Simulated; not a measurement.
**BAs: a prediction, then the measurements**

Method: DFT PBE, scalar-relativistic, plane waves, PAW.

Cutoff 420 eV; k points 10×10×10 on the computed 2-atom cell (Γ-centred); Gaussian smearing, width 0.02 eV; no spin polarisation.

Relaxed structure:

```xyz
2
Lattice="0.0000 2.4044 2.4044 2.4044 0.0000 2.4044 2.4044 2.4044 0.0000" Properties=species:S:1:pos:R:3 pbc="T T T"
B     1.2022    1.2022    1.2022
As    2.4044    2.4044    2.4044
```

* Space group: F-43m (No. 216)
* Volume per atom: 13.90 Å³
* Formation energy from the elements' standard states (uncorrected): -0.027 eV/atom
* Kohn–Sham band gap: 1.20 eV, indirect from Γ to (0.000, 0.398, 0.398)
* Orbital (Löwdin) character of the top 1 eV of the valence band: B 2p 52 %, As 4p 45 %
* Orbital (Löwdin) character of the lowest 1 eV of the conduction band: B 2p 34 %, As 4p 22 %, B 2s 19 %, As 4s 12 %, unprojected 12 %
* Electron masses at the edge by direction of the standard setting (m_e; one valley, along these axes only; no spin-orbit coupling): x: 1.1; y: 0.22; z: 0.22
* Hole masses at the edge by direction of the standard setting (m_e; one valley, along these axes only; no spin-orbit coupling): x: 0.24, 0.24, 0.21; y: 0.24, 0.24, 0.21; z: 0.24, 0.24, 0.21
* Bulk modulus: 131 GPa
* Its pressure derivative: 4.1
* Electronic dielectric constant xx, yy, zz (independent particles): 10.2, 10.2, 10.2
* Bader charge by site (e): B (1 in the cell) 0.12, As (1 in the cell) -0.12

**Against measurements.**

A measured lattice constant a of BAs is 4.7766 Å (300 K; “Thermal expansion coefficients of high thermal conducting BAs and BP materials”, 2019, arxiv:1906.04101); the calculated 4.809 Å exceeds it by 0.7 %. The calculation is for 0 K without zero-point motion. A measured band gap of BAs is 1.82 eV (indirect; 300 K; “Basic Physical Properties of Cubic Boron Arsenide”, 2019, arxiv:1911.11281); the calculated 1.20 eV falls short of it by 0.62 eV. Kohn–Sham gaps of semilocal functionals fall short of measured ones as a rule. Against the measured bulk modulus of BAs, 148 GPa (quoted in “Basic Physical Properties of Cubic Boron Arsenide”, 2019, arxiv:1911.11281), the calculated 131 GPa is off by -11.3 %. The calculation is for 0 K without zero-point motion.

The cell was reached from a generator's guess, though it ends in a space group that the Crystallography Open Database lists for this formula. Löwdin shares on free-atom orbitals overweight diffuse shells in the empty bands.

Timing: 3 of the runs behind this (inputs of 2 atoms) took 4.1 to 24 s of wall time each, on one thread of Arm Neoverse V1. Of these: PBE cell relaxation, 4.1 s; PBE single point, 24 s. Launch command: `dft run input.yaml --threads 1 --pin off --max-ram 2560MiB --backend cpu --events-out ev --progress --plain --runs-dir out`. This isn't a like-for-like benchmark. The hosts were shared, and the program was a development build.
